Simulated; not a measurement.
# Equilibrium volume of MnRh by functional

```yaml
crystal:
  lattice:
    - [2.77893, 0.00000, 0.00000]
    - [0.00000, 2.77893, 0.00000]
    - [0.00000, 0.00000, 3.56000]
  atoms:
    - { symbol: Mn, position: [0.00000, 0.00000, 0.00000] }
    - { symbol: Rh, position: [0.50000, 0.50000, 0.50000] }
```

The cell comes from COD entry 1538826, which wasn't checked; take it as a given geometry.

The magnetic state is the one reached from the start moments; no search over orders was made, so it needn't be the ground state.

All-electron LAPW, scalar-relativistic.

Settings: a Γ-centred 12×12×9 k mesh, Fermi–Dirac smearing of 0.05 eV, basis error target 0.5 meV/atom, spin-polarised from start moments Mn1 4 μB.

With PBE, a Birch–Murnaghan fit over five volumes gives V0 = 13.81 Å³/atom, B0 = 152.6 GPa and B0′ = 2.76. At the listed cell (13.75 Å³/atom) the functionals give these pressures:

```tsv
functional	P (GPa)
PBE	0.68
LDA	-16.48
PBEsol	-8.19
r²SCAN	3.18
```

(1) Taking the stiffness at this cell, B = B0 + B0′P = 154.4 GPa, to hold for all functionals, estimate each one's zero-pressure volume for this shape.

(2) A second r²SCAN run at V/V(cell) = 0.96 gives 11.32 GPa. Use both r²SCAN points to improve its estimate.

## Answers

(1) Murnaghan's form from the cell, V0 = V (1 − B0′P/B)^(−1/B0′), gives PBEsol 13.08, r²SCAN 14.04 Å³/atom, against 13.81 for PBE; in length, PBEsol -1.8 %, r²SCAN +0.6 % from PBE. Each functional's own stiffness differs, by 20 to 30 % at times, and the shifts of volume are uncertain by as much. LDA lies too far from zero pressure for this estimate.

(2) The mean modulus over that step is −ΔP/Δln V = 199 GPa. A Murnaghan curve with the same B0′ through both points has B0 = 180 GPa and V0 = 13.99 Å³/atom, which replaces the first estimate of 14.04.

Time and hardware: 9 timed runs behind this (inputs of 2 atoms) took 50 s to 4.2 min of wall time each (median 1.8 min), on one thread (processor not recorded). The program was a development build.
